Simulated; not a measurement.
Starting structure of a cell relaxation (symmetry kept):

```
Y C I
1.0
     3.60324   -1.92995   -0.02414
     3.60324    1.92995   -0.02414
    -0.61326    0.00000   10.36457
Y C I
2 2 2
Cartesian
  0.9569 0.0000 1.3740
  5.6363 0.0000 8.9422
  3.0304 0.0000 0.3097
  3.5628 0.0000 10.0066
  0.8421 0.0000 6.8833
  5.7511 0.0000 3.4330
```

The calculation used DFT PBEsol, scalar-relativistic, plane waves, PAW.

Plane waves to 420 eV, a k mesh through Γ of 10×10×4 on the computed 6-atom cell and Gaussian smearing (0.10 eV); no spin polarisation.

**Question.** What does it relax to?

**Answer.** The volume rises by 0.16 Å³/atom to 24.17 Å³/atom, and the energy falls by 1.4 meV/atom. Final structure:
```
Y C I
1.0
     3.59482   -1.92117   -0.02068
     3.59482    1.92117   -0.02068
    -0.60096    0.00000   10.50392
Y C I
2 2 2
Direct
  0.14296 0.14296 0.13072
  0.85704 0.85704 0.86928
  0.42258 0.42258 0.03101
  0.57742 0.57742 0.96899
  0.17504 0.17504 0.67137
  0.82496 0.82496 0.32863
```

 The cell holds layers, and where no dispersion correction was added their binding is poorly described.

Cost: the PBEsol cell relaxation behind this (6 atoms in its input) took 2.8 min on one thread (processor not recorded). The program was a development build.
